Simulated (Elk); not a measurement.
## CaO in Elk: the effect of functional

Crystal: CaO.

```xyz
2
Lattice="0.0000 2.4036 2.4036 2.4036 0.0000 2.4036 2.4036 2.4036 0.0000" Properties=species:S:1:pos:R:3 pbc="T T T"
Ca    0.0000    0.0000    0.0000
O     2.4036    2.4036    2.4036
```

The cell is a database's computed one.

Alike in all runs:

| Quantity | Value |
| --- | --- |
| Program | Elk 11.2.3 (patched build) |
| Task | band structure |
| k mesh | 8 × 8 × 8 |
| Occupations | fermi-dirac, width 0.05 eV |
| Spin | no spin polarisation |

| functional | potentials or basis | rgkmax | gap on the mesh (eV) |
| --- | --- | --- | --- |
| LDA | APW+lo converged | 10 | 3.48 |
| PBEsol | APW+lo converged | 10 | 3.55 |
| RPBE | APW+lo converged | 10 | 3.77 |
| BLYP | APW+lo converged | 10 | 3.75 |
| r2SCAN | APW+lo | 8 | ? |
| WC | APW+lo converged | 10 | 3.57 |
| AM05 | APW+lo converged | 10 | 3.60 |
| TB-mBJ | APW+lo | 8 | 5.21 |

Q: What does the run with functional r2SCAN give?

A: gap on the mesh 3.83 eV.

Caveats: this program builds an approximate local potential for meta-GGAs, so gaps lie well below those of generalised Kohn-Sham codes, and volumes and moduli can be off by 1 to 2 % and 10 % (some runs); this is a model potential without an energy functional, so only levels have meaning (some runs).

Runs at the PBE level aren't shown here.

Timing: 8 timed runs behind this (inputs of 2 atoms) took 38 to 60 s of wall time each (median 40 s), on 2 threads of Arm Neoverse V1. For example: PBEsol band structure, 38 s; AM05 band structure, 38 s; LDA band structure, 40 s; WC band structure, 40 s; TB-mBJ band structure, 52 s; r2SCAN band structure, 60 s. The times give a sense of scale, and aren't a controlled comparison. The hosts were shared with other jobs.
